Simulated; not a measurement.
Wanted: the native input for a run.

```yaml
Task: relaxation of cell and atoms
Functional: PBE
Dispersion: D3(BJ)-ATM
Potentials_or_basis: built-in PAW
Cutoff: "420 eV (not typed: the program's choice for these potentials)"
k_mesh: 5 × 5 × 5
Occupations: fermi-dirac, width 0.05 eV
Spin: no spin polarisation
```

The system is SiO2.

```xyz
9
Lattice="3.9756 2.2953 2.6165 -3.9756 2.2953 2.6165 0.0000 -4.5906 2.6165" Properties=species:S:1:pos:R:3 pbc="T T T"
Si   -0.8574   -1.4851    3.9248
Si   -0.8574    1.4851    3.9248
Si    1.7148    0.0000    3.9248
O    -1.3237    2.2953    2.6165
O     2.6496   -0.0013    2.6165
O    -1.3259   -2.2940    2.6165
O     0.7574    1.3118    3.9248
O     0.7574   -1.3118    3.9248
O    -1.5148    0.0000    3.9248
```

The cell comes from a database or a generator and needn't be the stable form of this composition.

These files were run (other wordings do the same):

input.yaml

```yaml
crystal:
  lattice:
    - [3.9755720963, 2.29529762, 2.6165425814]
    - [-3.9755720963, 2.29529762, 2.6165425814]
    - [0.0, -4.59059524, 2.6165425814]
  atoms:
    - { symbol: Si, position: [0.28432908, 0.5, 0.71567092] }
    - { symbol: Si, position: [0.5, 0.71567092, 0.28432908] }
    - { symbol: Si, position: [0.71567092, 0.28432908, 0.5] }
    - { symbol: O, position: [0.333518335, 0.666481665, 0.0] }
    - { symbol: O, position: [0.666481665, 0.0, 0.333518335] }
    - { symbol: O, position: [0.0, 0.333518335, 0.666481665] }
    - { symbol: O, position: [0.69051177, 0.5, 0.30948823] }
    - { symbol: O, position: [0.5, 0.30948823, 0.69051177] }
    - { symbol: O, position: [0.30948823, 0.69051177, 0.5] }
hamiltonian:
  xc: pbe
  pseudopotentials: { kind: paw }
  dispersion: d3bjatm
kpoints:
  mp_grid: { grid: [5, 5, 5] }
scf:
  occupations: { method: fermi_dirac, width: 0.05 }
output:
  forces: true
  stress: true
  eigenvalues: true
relax:
  f_tol: 0.01
  max_steps: 40
  cell: { stress_tol: 0.05 }
```

Potentials or basis: built-in PAW.

Launch:

```console
$ dft run input.yaml --threads 4 --pin off --max-ram 11264MiB --backend cpu --events-out ev --progress --plain --runs-dir out
```

Results of the run:

| Item | Value |
| --- | --- |
| Relaxed volume | 16.06 Å³/atom |
| Relaxed cell | a = 5.297 Å, b = 5.297 Å, c = 5.297 Å, α = 97.42°, β = 97.42°, γ = 97.42° |
| Space group after relaxing (to 0.05 Å) | R32 (No. 155) |
| Energy gained by relaxing | 3.7 meV/atom |
| Ionic steps | 9 |
| Pressure after relaxing | 0.0 GPa |
| Band gap on the k mesh | 5.58 eV, direct |

Caveat: odd divisions of the mesh miss points on the zone boundary, where band edges often lie, so the gap on the mesh can be too wide; the plane-wave basis is chosen anew once the cell has moved, so the energies of steps on either side of that aren't comparable; the pressure holds a Pulay correction of +0.5 GPa for the finite cutoff.

Wall time 20 s on 4 threads of Arm Neoverse V2, on a shared host, peak memory 0.45 GiB.
